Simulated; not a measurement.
A series in mesh points along a on MgO

All results are calculated. One setting of a density functional single point varied, free energy counted from the run at the reference value, pressure positive in compression; periodic cell, basis, potentials, k mesh and filling as listed.

Structure of every row (space group P6_3mc, No. 186):
```
CELL_PARAMETERS angstrom
3.30780 0.00000 0.00000
-1.65390 2.86460 0.00000
0.00000 0.00000 4.98290
ATOMIC_POSITIONS crystal
Mg 0.33333 0.66667 0.00216
Mg 0.66667 0.33333 0.50216
O 0.33333 0.66667 0.40244
O 0.66667 0.33333 0.90244
```

Settings of every row: functional LDA; dispersion none; potentials PAW; wave cutoff 420 eV; density cutoff 1680 eV; k shift 0x0x0; occupations cold; smearing width 0.05 eV; spin none; SCF threshold exponent -10; varied setting k mesh; reference k mesh 7x7x4; meshes run 3x3x2, 4x4x3, 5x5x3, 6x6x4, 7x7x4.

Limits: the cell comes from a prototype or a list of computed structures and needn't be the stable phase.

| row | mesh points along a | energy less reference (meV/atom) |
| --- | --- | --- |
| 1 | 3 | 9.24 |
| 2 | 4 | ? |
| 3 | 5 | 0.23 |
| 4 | 6 | 0.04 |
| 5 | 7 | 0 |

Question: what energy less reference should row 2 give?

Worked fit of energy less reference. Measure energy less reference from the row with the finest mesh, 0.00 meV/atom, and take the logarithm of what remains: 3 → 2.22, 5 → -1.47, 6 → -3.22. In a crystal with a gap such sums converge about exponentially, and a straight line through these is ln|rest| = 7.666 − 1.819 × n. At n = 4 the line gives ln|rest| = 0.390, a rest of 1.48 meV/atom, and so 0.00 + 1.48 = 1.48 meV/atom.

The calculation gave 1.07 meV/atom. The fit lies 0.41 meV/atom (38 % of the value, 4.4 % of the column's range) above it; its largest miss of a shown row is 0.13 meV/atom.

Cost: 5 timed runs behind this (inputs of 4 atoms) needed 0.53 to 1.7 s of wall time each (median 0.76 s), on one thread of Arm Neoverse V2. The hosts were shared, so the times are rough. The program was a development build.
